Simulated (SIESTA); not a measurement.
## CuO (Tenorite) in SIESTA: the effect of functional

CuO (Tenorite):

```
Cu O
1.0
     2.34185   -1.71130    0.00000
     2.34185    1.71130    0.00000
    -0.85003    0.00000    5.05787
Cu O
2 2
Direct
  0.50000 0.00000 0.50000
  0.00000 0.50000 0.00000
  0.41840 0.58160 0.75000
  0.58160 0.41840 0.25000
```

Alike in all runs:

```yaml
Program: SIESTA 5.4.2
Task: single point
Basis: DZP (energy shift 0.003 Ry; two zetas on semicore shells)
Grid_cutoff: 800 Ry
Energy_shift: 0.003 Ry
k_mesh: 10 × 10 × 5
Occupations: fermi-dirac, width 0.05 eV
Spin: no spin polarisation
```

```tsv
functional	potentials or basis	pressure (GPa)	largest force (eV/Å)
LDA	PseudoDojo 0.4 standard (LDA files)	-8.0	0.31
PBEsol	PseudoDojo 0.4 standard (PBEsol files)	-1.5	0.21
AM05	PseudoDojo 0.4 standard (PBEsol files)	-1.3	0.22
WC	PseudoDojo 0.4 standard (PBEsol files)	-1.1	0.20
PBE	PseudoDojo 0.4 standard (PBE files)	7.0	0.10
PW91	PseudoDojo 0.4 standard (PBE files)	6.2	0.12
revPBE	PseudoDojo 0.4 standard (PBE files)	?	?
RPBE	PseudoDojo 0.4 standard (PBE files)	12.5	0.01
BLYP	PseudoDojo 0.4 standard (PBE files)	13.6	0.08
```

Task: What does the run with functional revPBE give?

Result: Pressure 11.0 GPa; largest force 0.03 eV/Å.

Caveats: short orbitals over semicore shells can move pressures by several GPa; the basis of atomic orbitals isn't converged, which shifts pressures, moduli and gaps; the run has no spin polarisation; the potentials were made for another functional, which shifts forces and pressure (some runs).

Timing: 9 timed runs behind this (inputs of 4 atoms) needed 54 to 60 s of wall time each (median 56 s), on one thread of Intel Xeon Platinum 8488C (Sapphire Rapids). For example: LDA single point, 54 s; PW91 single point, 55 s; WC single point, 56 s; revPBE single point, 56 s; PBE single point, 57 s; BLYP single point, 60 s. Launch command of the longest: `siesta < CuO.fdf > CuO.out 2>&1`. This isn't a like-for-like benchmark. The hosts were shared, so the times are rough.
